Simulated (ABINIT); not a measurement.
Crystal: TaS2.

```
Ta S
1.0
     3.33852    0.00000    0.00000
    -1.66926    2.89124    0.00000
     0.00000    0.00000   12.55107
Ta S
2 4
Direct
  0.00000 0.00000 0.75000
  0.00000 0.00000 0.25000
  0.33333 0.66667 0.37347
  0.66667 0.33333 0.87347
  0.66667 0.33333 0.62653
  0.33333 0.66667 0.12653
```

The cell is a database's computed one.

```yaml
Program: ABINIT 10.8.3 (patched build)
Task: single point
Functional: PBE
Potentials_or_basis: JTH PAW PBE v2.0
Cutoff: 544 eV
k_mesh: 9 × 9 × 3
Occupations: fermi-dirac, width 0.05 eV
Spin: no spin polarisation
```

On this cell: pressure 1.3 GPa; largest force 0.206 eV/Å; band gap on the k mesh none (metal or under the smearing width).

The same run follows on a disturbed copy (atoms moved at random, drawn with an rms of 0.05 Å):

```
Ta S
1.0
     3.33852    0.00000    0.00000
    -1.66926    2.89124    0.00000
     0.00000    0.00000   12.55107
Ta S
2 4
Cartesian
  -0.0381 -0.0386 9.4344
  -0.0119 0.0218 3.1283
  -0.0326 1.9339 4.7000
  1.7215 1.0280 10.9261
  1.6617 0.9571 7.8508
  -0.0127 1.8765 1.5797
```

Task: What changes?

Result: The energy (extrapolated to zero smearing) moves by +21.3 meV/atom; pressure 1.8 GPa; largest force 1.804 eV/Å; band gap on the k mesh none (metal or under the smearing width).

Forces in eV/Å, atoms in the order of the input:
```
Ta   0.905  1.055 -1.149
Ta  -0.145 -0.619  0.326
S    0.135  0.117 -0.138
S   -0.604 -0.801  1.098
S   -0.305 -0.256  0.063
S    0.015  0.504 -0.201
```

Stress tensor (GPa, compression positive):
```
 0.24 -0.75 -0.29
-0.75  2.06 -1.77
-0.29 -1.77  3.05
```

Caveats: this functional lacks dispersion, which binds the layers, so the pressure and a relaxed spacing across them are unreliable (some runs).

Of two timed runs behind this (PBE single point; inputs of 6 atoms), the shorter needed 2 min of wall time and the longer 11 min, on one thread of Arm Neoverse V2. Launch command: `abinit run.abi > log 2>&1`. The hosts were shared with other jobs, which can slow a run.
